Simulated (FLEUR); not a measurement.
**TaO2: equation of state with PBE**

TaO2:

```
Ta O
1.0
     5.00715    0.00000    0.00000
     0.00000    5.00715    0.00000
     0.00000    0.00000    2.87610
Ta O
2 4
Cartesian
  2.5036 2.5036 0.0000
  0.0000 0.0000 1.4381
  3.9320 3.9320 0.0000
  1.0752 1.0752 0.0000
  1.4284 3.5787 1.4381
  3.5787 1.4284 1.4381
```

The cell comes from a database or a generator and needn't be the stable form of this composition.

| Property | Result |
| --- | --- |
| Program | FLEUR MaX-R8.1 (later development tree) |
| Task | equation of state |
| Functional | PBE |
| Potentials or basis | all-electron |
| Basis | FLAPW |
| Kmax | 5.5 1/bohr |
| k mesh | 6 × 6 × 9 |
| Occupations | fermi-dirac, width 0.05 eV |
| Spin | no spin polarisation |
| Gmax | 17 1/bohr |
| Muffin-tin radii | Ta 2.12, O 1.31 bohr |
| lmax | Ta 9, O 8 |
| Local orbitals a species | Ta 4, O 3 |

* Equilibrium volume: 11.97 Å³/atom
* Bulk modulus at fixed shape and positions: 255 GPa
* Pressure derivative of the bulk modulus: 4.3

Energy against volume, from the lowest point:
| volume (Å³/atom) | energy (meV/atom) |
| --- | --- |
| 11.297 | 33.21 |
| 11.537 | 13.11 |
| 11.778 | 2.38 |
| 12.018 | 0.00 |
| 12.258 | 5.19 |
| 12.499 | 16.98 |
| 12.739 | 35.02 |

Caveat: the cell was scaled at fixed shape and fractional positions, which overstates the stiffness of a crystal with free parameters, most of all of layers and chains. Spin-orbit coupling is left out, which matters for the levels of Ta.
